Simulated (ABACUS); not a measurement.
# LiF (Griceite) (Fm-3m) in ABACUS: settings compared, part 2 of 2

ABACUS 3.10.1. The steps go on from the part before.

### Step 3. Band structure, RPBE

The input, INPUT:

```
INPUT_PARAMETERS
suffix              LiF
calculation         nscf
basis_type          pw
pseudo_dir          ./
symmetry            -1
dft_functional      GGA_X_RPBE+GGA_C_PBE
ecutwfc             98.0
pseudo_rcut         10
nspin               1
nbands              15
ks_solver           dav
smearing_method     fd
smearing_sigma      0.00367493
scf_thr             1e-08
scf_nmax            100
mixing_type         broyden
mixing_beta         0.7
init_chg            file
pw_diag_thr         1e-07
out_band            1
kpar                4
```

The input, STRU:

```
ATOMIC_SPECIES
F 18.9984 F.upf
Li 6.9400 Li.upf

LATTICE_CONSTANT
1.8897261246

LATTICE_VECTORS
0.0000000000 2.0140000000 2.0140000000
2.0140000000 0.0000000000 2.0140000000
2.0140000000 2.0140000000 0.0000000000

ATOMIC_POSITIONS
Direct

F
0.0
1
0.5000000000 0.5000000000 0.5000000000 1 1 1

Li
0.0
1
0.0000000000 0.0000000000 0.0000000000 1 1 1
```

The input, KPT:

```
K_POINTS
12
Line
0.00000000 0.00000000 0.00000000 10 // G
0.50000000 0.00000000 0.50000000 10 // X
0.50000000 0.25000000 0.75000000 10 // W
0.37500000 0.37500000 0.75000000 10 // K
0.00000000 0.00000000 0.00000000 10 // G
0.50000000 0.50000000 0.50000000 10 // L
0.62500000 0.25000000 0.62500000 10 // U
0.50000000 0.25000000 0.75000000 10 // W
0.50000000 0.50000000 0.50000000 10 // L
0.37500000 0.37500000 0.75000000 1 // K
0.62500000 0.25000000 0.62500000 10 // U
0.50000000 0.00000000 0.50000000 1 // X
```

Potentials or basis: unnamed-code NC PBE, plane waves.

Launch:

```
OMP_NUM_THREADS=1 mpirun -np 4 abacus > log
```

It converged, with:

| Quantity | Value |
| --- | --- |
| Band gap along the path | 9.34 eV, direct |

Levels at the corners of the path, in eV from the Fermi level:
| point | band 2 | band 3 | band 4 | band 5 | band 6 | band 7 | band 8 | band 9 |
| --- | --- | --- | --- | --- | --- | --- | --- | --- |
| Γ | -21.19 | -1.23 | -1.23 | -1.23 | 8.12 | 23.03 | 23.03 | 23.03 |
| X | -20.50 | -4.15 | -2.20 | -2.20 | 13.82 | 15.56 | 16.48 | 19.28 |
| W | -20.53 | -3.25 | -3.25 | -2.01 | 14.09 | 14.09 | 16.50 | 18.27 |
| K | -20.55 | -3.66 | -2.75 | -1.94 | 13.55 | 13.93 | 17.45 | 18.72 |
| Γ | -21.19 | -1.23 | -1.23 | -1.23 | 8.12 | 23.03 | 23.03 | 23.03 |
| L | -20.76 | -3.69 | -1.45 | -1.45 | 9.86 | 15.74 | 17.96 | 17.96 |
| U | -20.55 | -3.66 | -2.75 | -1.94 | 13.55 | 13.93 | 17.45 | 18.72 |
| W | -20.53 | -3.25 | -3.25 | -2.01 | 14.09 | 14.09 | 16.50 | 18.27 |
| L | -20.76 | -3.69 | -1.45 | -1.45 | 9.86 | 15.74 | 17.96 | 17.96 |
| K | -20.55 | -3.66 | -2.75 | -1.94 | 13.55 | 13.93 | 17.45 | 18.72 |
| U | -20.55 | -3.66 | -2.75 | -1.94 | 13.55 | 13.93 | 17.45 | 18.72 |
| X | -20.50 | -4.15 | -2.20 | -2.20 | 13.82 | 15.56 | 16.48 | 19.28 |

Caveat: the density is read from an earlier self-consistent run, whose mesh may be coarse; the potentials were made for another functional, which shifts forces and pressure.

### Step 4. Equation of state, RPBE, 7.68 Å³/atom (volume scaled by 0.94)

The input, INPUT:

```
INPUT_PARAMETERS
suffix              LiF
calculation         scf
basis_type          pw
pseudo_dir          ./
symmetry            1
dft_functional      GGA_X_RPBE+GGA_C_PBE
ecutwfc             98
pseudo_rcut         10
nspin               1
nbands              9
ks_solver           dav
smearing_method     fd
smearing_sigma      0.00367493
scf_thr             1e-08
scf_nmax            100
mixing_type         broyden
mixing_beta         0.7
cal_force           1
cal_stress          1
kpar                4
```

The input, STRU:

```
ATOMIC_SPECIES
F 18.9984 F.upf
Li 6.9400 Li.upf

LATTICE_CONSTANT
1.8897261246

LATTICE_VECTORS
0.0000000000 1.9728864230 1.9728864230
1.9728864230 0.0000000000 1.9728864230
1.9728864230 1.9728864230 0.0000000000

ATOMIC_POSITIONS
Cartesian

F
0.0
1
1.9728864230 1.9728864230 1.9728864230 1 1 1

Li
0.0
1
0.0000000000 0.0000000000 0.0000000000 1 1 1
```

The input, KPT:

```
K_POINTS
0
Gamma
9 9 9 0 0 0
```

Launch:

```
OMP_NUM_THREADS=1 mpirun -np 4 abacus > log
```

Results (log left out):

* Free energy: -884.8798 eV
* Pressure: 11.9 GPa
* Band gap on the k mesh: 9.91 eV, direct

Caveat: the potentials were made for another functional, which shifts forces and pressure; an odd mesh through Γ misses points on the zone boundary, where band edges often lie.

### Step 5. Equation of state, RPBE, 8.01 Å³/atom (volume scaled by 0.98)

INPUT is that of step 4.

The input, STRU:

```
ATOMIC_SPECIES
F 18.9984 F.upf
Li 6.9400 Li.upf

LATTICE_CONSTANT
1.8897261246

LATTICE_VECTORS
0.0000000000 2.0004828142 2.0004828142
2.0004828142 0.0000000000 2.0004828142
2.0004828142 2.0004828142 0.0000000000

ATOMIC_POSITIONS
Cartesian

F
0.0
1
2.0004828142 2.0004828142 2.0004828142 1 1 1

Li
0.0
1
0.0000000000 0.0000000000 0.0000000000 1 1 1
```

KPT is that of step 4.

Launch:

```
OMP_NUM_THREADS=1 mpirun -np 4 abacus > log
```

Hardware: 4 MPI ranks of Intel Xeon 6975P-C (Granite Rapids), shared host.

The run converged. Its results:

```
Free energy            : -884.9200 eV
Pressure               : 7.9 GPa
Band gap on the k mesh : 9.52 eV, direct
```

Caveat: the potentials were made for another functional, which shifts forces and pressure; an odd mesh through Γ misses points on the zone boundary, where band edges often lie.

### Step 6. Equation of state, RPBE, 8.33 Å³/atom (volume scaled by 1.02)

INPUT is that of step 5.

The input, STRU:

```
ATOMIC_SPECIES
F 18.9984 F.upf
Li 6.9400 Li.upf

LATTICE_CONSTANT
1.8897261246

LATTICE_VECTORS
0.0000000000 2.0273381371 2.0273381371
2.0273381371 0.0000000000 2.0273381371
2.0273381371 2.0273381371 0.0000000000

ATOMIC_POSITIONS
Cartesian

F
0.0
1
2.0273381371 2.0273381371 2.0273381371 1 1 1

Li
0.0
1
0.0000000000 0.0000000000 0.0000000000 1 1 1
```

KPT is that of step 5.

Potentials or basis: unnamed-code NC PBE, plane waves.

Launch:

```
OMP_NUM_THREADS=1 mpirun -np 4 abacus > log
```

The run converged. Its results:

```
Free energy            : -884.9453 eV
Pressure               : 4.6 GPa
Band gap on the k mesh : 9.17 eV, direct
```

Caveat: the potentials were made for another functional, which shifts forces and pressure; an odd mesh through Γ misses points on the zone boundary, where band edges often lie.

### Step 7. Equation of state, RPBE, 8.66 Å³/atom (volume scaled by 1.06)

INPUT is that of step 6.

The input, STRU:

```
ATOMIC_SPECIES
F 18.9984 F.upf
Li 6.9400 Li.upf

LATTICE_CONSTANT
1.8897261246

LATTICE_VECTORS
0.0000000000 2.0535002244 2.0535002244
2.0535002244 0.0000000000 2.0535002244
2.0535002244 2.0535002244 0.0000000000

ATOMIC_POSITIONS
Cartesian

F
0.0
1
2.0535002244 2.0535002244 2.0535002244 1 1 1

Li
0.0
1
0.0000000000 0.0000000000 0.0000000000 1 1 1
```

KPT is that of step 6.

Launch:

```
OMP_NUM_THREADS=1 mpirun -np 4 abacus > log
```

The run converged. Its results:

- Free energy: -884.9583 eV
- Pressure: 1.9 GPa
- Band gap on the k mesh: 8.85 eV, direct

Caveat: the potentials were made for another functional, which shifts forces and pressure; an odd mesh through Γ misses points on the zone boundary, where band edges often lie.

### Step 8. Equation of state, RPBE

This step only gathers the single runs of the series.

Results:

- Equilibrium volume: 8.92 Å³/atom (rough: see the caveat)
- Bulk modulus: 58 GPa (rough)

Energy against volume, from the lowest point:
| volume (Å³/atom) | energy (meV/atom) |
| --- | --- |
| 7.679 | 39.24 |
| 8.006 | 19.15 |
| 8.333 | 6.51 |
| 8.659 | 0.00 |

Caveat: the minimum lies near or beyond the end of the volumes run; the potentials were made for another functional, which shifts forces and pressure.
